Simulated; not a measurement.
# SiC (Moissanite 3C) (F-43m): settings compared, part 2 of 2

Earlier steps stand in the parts before.

**4. Relaxation of cell and atoms, revPBE+D3(BJ)**

input.yaml reads:

```yaml
crystal:
  lattice:
    - [0.0, 2.179, 2.179]
    - [2.179, 0.0, 2.179]
    - [2.179, 2.179, 0.0]
  atoms:
    - { symbol: Si, position: [0.0, 0.0, 0.0] }
    - { symbol: C, position: [0.75, 0.75, 0.75] }
kpoints:
  mp_grid: { grid: [10, 10, 10] }
scf:
  occupations: { method: fermi_dirac, width: 0.05 }
hamiltonian:
  xc: revpbe
  dispersion: d3bj
  pseudopotentials: { kind: all_electron, lapw: { basis_error: 0.001 } }
output:
  forces: true
  stress: true
relax:
  f_tol: 0.01
  max_steps: 60
  cell: {}
```

Launch:

```
$ dft run input.yaml --threads 1 --pin off --max-ram 3072MiB --backend cpu --events-out ev --progress --plain --runs-dir out
```

It took 24 s on 1 thread of Intel Xeon at 2.50GHz (Skylake/Cascade Lake), shared host; peak memory 0.29 GiB.

Results (log left out):

- Free energy: -8933.8509 eV
- Relaxed volume: 10.17 Å³/atom
- Relaxed cell: a = 3.064 Å, b = 3.064 Å, c = 3.064 Å, α = 60.00°, β = 60.00°, γ = 60.00°
- Space group after relaxing (to 0.05 Å): F-43m (No. 216)
- Energy gained by relaxing: 2.0 meV/atom
- Ionic steps: 4
- Pressure after relaxing: 0.0 GPa
- Band gap on the k mesh: 1.35 eV

The path:
| step | energy change (eV) | largest force (eV/Å) | volume (Å³) |
| --- | --- | --- | --- |
| 1 | 0.0000 | 0.0000 | 20.69 |
| 2 | -0.0031 | 0.0000 | 20.51 |
| 3 | -0.0041 | 0.0000 | 20.34 |
| 4 | -0.0041 | 0.0000 | 20.34 |

Final structure:
```
Si C
1.0
     0.00000    2.16654    2.16654
     2.16654    0.00000    2.16654
     2.16654    2.16654    0.00000
Si C
1 1
Cartesian
  0.0000 0.0000 0.0000
  3.2498 3.2498 3.2498
```

**5. Single point, PBE**

input.yaml reads:

```yaml
crystal:
  lattice:
    - [0.0, 2.179, 2.179]
    - [2.179, 0.0, 2.179]
    - [2.179, 2.179, 0.0]
  atoms:
    - { symbol: Si, position: [0.0, 0.0, 0.0] }
    - { symbol: C, position: [0.75, 0.75, 0.75] }
kpoints:
  mp_grid: { grid: [7, 7, 7] }
scf:
  occupations: { method: fermi_dirac, width: 0.04 }
hamiltonian:
  xc: pbe
  pseudopotentials: { kind: all_electron, lapw: { basis_error: 0.002 } }
output:
  forces: true
  stress: true
  eigenvalues: true
```

Launch:

```
$ dft run input.yaml --threads 1 --pin off --max-ram 3072MiB --backend cpu --events-out ev --progress --plain --runs-dir out
```

Run time: 5.2 s. Hardware: 1 thread of Intel Xeon at 2.50GHz (Skylake/Cascade Lake), shared host; peak memory 0.23 GiB.

The run converged. Its results:

- Free energy: -8929.5304 eV
- Pressure: 3.3 GPa
- Band gap on the k mesh: 1.60 eV, indirect (least direct gap 4.68 eV)

Levels at points of the mesh, in eV from the valence-band top:
| k point | band 6 | band 7 | band 8 | band 9 | band 10 | band 11 | band 12 | band 13 |
| --- | --- | --- | --- | --- | --- | --- | --- | --- |
| (0.00, 0.00, 0.00) | -15.41 | 0.00 | 0.00 | 0.00 | 6.22 | 7.30 | 7.30 | 7.30 |

Caveat: an odd mesh through Γ misses points on the zone boundary, where band edges often lie.

**6. Single point, PBE**

input.yaml reads:

```yaml
crystal:
  lattice:
    - [0.0, 2.179, 2.179]
    - [2.179, 0.0, 2.179]
    - [2.179, 2.179, 0.0]
  atoms:
    - { symbol: Si, position: [0.0, 0.0, 0.0] }
    - { symbol: C, position: [0.75, 0.75, 0.75] }
kpoints:
  mp_grid: { grid: [10, 10, 10] }
scf:
  occupations: { method: gaussian, width: 0.012 }
hamiltonian:
  xc: pbe
  pseudopotentials: { kind: all_electron, lapw: { basis_error: 0.001 } }
output:
  forces: true
  stress: true
  eigenvalues: true
```

Potentials or basis: all-electron LAPW, scalar-relativistic.

Launch:

```
$ dft run input.yaml --threads 1 --pin off --max-ram 3072MiB --backend cpu --events-out ev --progress --plain --runs-dir out
```

Standard output:

```text
Warning: RAYON_NUM_THREADS=1 ignored (pool sized by the plan → 1); use --threads N
LAPW: plane waves up to 9.567 Å⁻¹, error target 1.0e-3 eV per atom; small_component_spin mean_spin; C in spheres of 0.886 Å, 6 of its electrons in bands, Dirac shells []; Si in spheres of 1.001 Å, 12 of its electrons in bands, Dirac shells [] (how accurate: hamiltonian.pseudopotentials.lapw.basis_error, Limitations)
Engine: dft, x86_64-unknown-linux-gnu
Pseudopotentials: kind: all_electron
Pseudopotential: Si, LAPW, valence charge 12, lapw/all_electron/scalar/gaussian/Si, Koelling and Harmon's equation, gaussian nucleus
Pseudopotential: C, LAPW, valence charge 6, lapw/all_electron/scalar/gaussian/C, Koelling and Harmon's equation, gaussian nucleus
Functional definition: PBE
  parameter kappa = 0.804
  parameter beta = 0.06672455060314922
  exchange = pbe_x(kappa = kappa, mu = beta*pi^2/3)
  correlation = pbe_c(beta = beta)
Crystal: 2 atoms, lattice volume = 20.692 Å³
Basis set: ecut = 348.74629603865964 eV, 331 PW (Γ), exchange–correlation at level 2
Bands: 13, of which v1, the nominal top of the filled ones, is band 9 counted from 1 (8 counted from 0)
Symmetry: 24 space group operations
Space group: F-43m (ITA 216), of the structure as read, at distance tolerance 2.7e-5 Å
k-points: 47 of 1000 (time reversal used)
Non-local potential: Si, projectors of the file, none
Non-local potential: C, projectors of the file, none
Initial density: superposition of atomic densities (chi_scale 0.1, normalization cell, long waves kept (reshape's long-wave potential 0.00 eV rms))
Initial wavefunctions: plane waves of lowest kinetic energy (no species holds an atomic orbital)
Functional: x = pbe(κ = 0.804, μ = 0.2195149727645171), c = pbe(β = 0.06672455060314922)
iter 1 solved again at ethr=2.70e-2 eV; its pass at ethr=1.00e-1 eV (dr2=4.86e0 eV) is discarded
SCF iter   1: F=—  HF=-8931.375305 eV  |F-HF|=—  |Δ(HF+E_count)|=         —  Δρ=1.41e-1  dr2=4.86e0  ethr=2.70e-2  ⟨swp⟩=2.0  Hψ=4294  notcnv=0
preconditioner: auto → none  [insulator: Δε(μ)=3.486 eV  Ē_g=14.817 eV  σ=0.012 eV  W_gap=1.00  n_scr=8 (ndim 8)  ℏωp=23.1 eV  f_vac=0.000  D(μ)=0.00/eV (n_scr^D=0)  ε∞_Penn≈3.4]
iter 2 solved again at ethr=1.03e-3 eV; its pass at ethr=2.70e-2 eV (dr2=1.86e-1 eV) is discarded
SCF iter   2: F=—  HF=-8929.635103 eV  |F-HF|=—  |Δ(HF+E_count)|=    1.74e0  Δρ=3.73e-2  dr2=1.87e-1  ethr=1.03e-3  ⟨swp⟩=2.0  Hψ=3323  notcnv=0
SCF iter   3: F=—  HF=-8929.536703 eV  |F-HF|=—  |Δ(HF+E_count)|=         —  Δρ=1.67e-2  dr2=3.57e-2  ethr=1.03e-3  ⟨swp⟩=3.0  Hψ=1922  notcnv=0
the basis was enlarged: its passes take 196.0 KiB over the memory plan, 1 of 1 planned eigensolver slots
SCF iter   4: F=—  HF=-8929.534556 eV  |F-HF|=—  |Δ(HF+E_count)|=   2.15e-3  Δρ=1.14e-3  dr2=2.16e-4  ethr=1.98e-4  ⟨swp⟩=2.0  Hψ=1654  notcnv=0
SCF iter   5: F=—  HF=-8929.534590 eV  |F-HF|=—  |Δ(HF+E_count)|=   3.40e-5  Δρ=1.92e-4  dr2=3.60e-6  ethr=1.20e-6  ⟨swp⟩=3.0  Hψ=1771  notcnv=0
SCF iter   6: F=—  HF=-8929.534597 eV  |F-HF|=—  |Δ(HF+E_count)|=   6.22e-6  Δρ=4.91e-5  dr2=3.28e-7  ethr=2.00e-8  ⟨swp⟩=3.0  Hψ=1652  notcnv=0
SCF iter   7: F=-8929.534597 eV  HF=-8929.534597 eV  |F-HF|=7.13e-10  |Δ(HF+E_count)|=   9.18e-8  Δρ=3.64e-6  dr2=1.26e-9  ethr=1.82e-9  ⟨swp⟩=3.0  Hψ=1617  notcnv=0
SCF 1 converged in 7 iterations: F = -8929.534597 eV  dr2 = 1.26e-9
SCF converged after 7 iterations
Free energy (F): -8929.534597 eV
Harris-Foulkes:  -8929.534597 eV  (|F-HF|=7.13e-10)
Internal energy: -8929.534597 eV  (E = F + TS)
E sigma→0 (E₀):  -8929.534597 eV
Fermi energy:    11.438232 eV
--- Per-component energies (eV) ---
  E_band       = -1182.084684
  E_kinetic    = 8948.847380
  E_xc         = -717.540119
  E_electrostatic = -17160.841858  (all electrons and nuclei)
  E_smearing   = -0.000000  (= −TS)
  E_closure    = 0.000000  (closes the sum)
  E_atoms      = -8914.489707  (free atoms, spherical and without spin; not in F)
  Σ components = -8929.534597   (vs F -8929.534597, Δ=0.00e0)
  Basis errors (estimates in eV, not in F): energy 5.4e-4 per atom: plane waves 4.9e-4 (3.0e-4 summed), levels above the bands 0.0e0, relativity 2.1e-8, radial functions 5.6e-5, core shells 1.2e-13; eigenvalues (radial functions only) 4.1e-6; not estimated: angular momenta, meshes, grids; target (lapw.basis_error) 1.0e-3; muffin-tin radii C 0.886 Å, Si 1.001 Å
--- Forces (eV/Å), atoms counted from 1 ---
  atom   1  Si    -0.00000000     0.00000000     0.00000000
  atom   2  C      0.00000000    -0.00000000    -0.00000000
  max |Σ_I F_I| component: 3.70e-17 eV/Å
--- Stress (GPa, compression-positive) ---
        3.281756       0.000000       0.000000
        0.000000       3.281756       0.000000
        0.000000       0.000000       3.281756
  P = ⅓ Tr σ = 3.2818 GPa (32.818 kbar)
--- Band table (eV; the first three rows and the last of 47) ---
  k-point 0: bands = ["-252.7966", "-122.3948", "-78.4359", "-78.4359", "-78.4359", "-4.6459", "10.7590", "10.7590", "10.7590", "16.9819", "18.0619", "18.0619", "18.0619"]
  k-point 1: bands = ["-252.7966", "-122.3948", "-78.4360", "-78.4359", "-78.4359", "-4.4505", "9.7498", "10.6251", "10.6251", "17.2450", "18.3050", "18.3050", "18.3345"]
  k-point 2: bands = ["-252.7966", "-122.3947", "-78.4365", "-78.4360", "-78.4360", "-3.8731", "7.6298", "10.3178", "10.3178", "16.9570", "18.6642", "18.6642", "19.5336"]
  k-point 46: bands = ["-252.7966", "-122.3946", "-78.4372", "-78.4369", "-78.4366", "0.5791", "3.6212", "5.9636", "6.1852", "15.4436", "18.8122", "20.7854", "21.9569"]
```

Run time: 13 s. Hardware: 1 thread of Intel Xeon at 2.50GHz (Skylake/Cascade Lake), shared host; peak memory 0.27 GiB.

What came out:

```yaml
Free_energy: -8929.5346 eV
Pressure: 3.3 GPa
Band_gap_on_the_k_mesh: 1.36 eV, indirect (least direct gap 4.55 eV)
```

**7. Overview**

```csv
task,level,cell,k mesh,cutoff (eV),smearing,basis error allowed,gap on the mesh (eV),pressure (GPa)
single point,PBE,as given,10 × 10 × 10,349,gaussian 0.011 eV,0.001 eV/atom,1.36,3.3
single point,PBE,as given,10 × 10 × 10,349,gaussian 0.025 eV,0.001 eV/atom,1.36,3.3
relaxation of cell and atoms,revPBE+D3(BJ),relaxed,10 × 10 × 10,-,fermi-dirac 0.05 eV,0.001 eV/atom,1.35,0.0
single point,PBE,as given,7 × 7 × 7,318,fermi-dirac 0.04 eV,0.002 eV/atom,1.60,3.3
single point,PBE,as given,10 × 10 × 10,349,gaussian 0.012 eV,0.001 eV/atom,1.36,3.3
```

Alike in all rows: potentials or basis all-electron LAPW, scalar-relativistic; no spin polarisation.

On the cell as given the gap runs from 1.36 eV (PBE) to 1.60 eV (PBE); the meshes differ, which moves gaps too.

Caveats: an odd mesh through Γ misses points on the zone boundary, where band edges often lie (some runs).

Compare energies only between runs with the same functional and basis.

**8. Against experiment**

Step 2. Measured gap of SiC: 2.4 eV (indirect; quoted in “Insight into the structural, elastic and electronic properties of a new orthorhombic 6O-SiC polytype”, 2020, pmc:7200658). This calculation gives 1.36 eV (-1.04 eV). The value is that of PBE on a finite k mesh, which can miss the band edges, without temperature or zero-point motion. Semilocal functionals fall short of measured gaps as a rule.

Step 3. A measured gap of SiC is 2.4 eV (indirect; quoted in “Insight into the structural, elastic and electronic properties of a new orthorhombic 6O-SiC polytype”, 2020, pmc:7200658); the calculated 1.36 eV misses it by -1.04 eV. The value is that of PBE on a finite k mesh, which can miss the band edges, without temperature or zero-point motion. Semilocal functionals fall short of measured gaps as a rule.

Step 5. The gap isn't set beside the deposited one, since this odd mesh misses points on the zone boundary.

Step 6. Against the measured gap of SiC, 2.4 eV (indirect; quoted in “Insight into the structural, elastic and electronic properties of a new orthorhombic 6O-SiC polytype”, 2020, pmc:7200658), the calculated 1.36 eV is off by -1.04 eV. The value is that of PBE on a finite k mesh, which can miss the band edges, without temperature or zero-point motion. Semilocal functionals fall short of measured gaps as a rule.
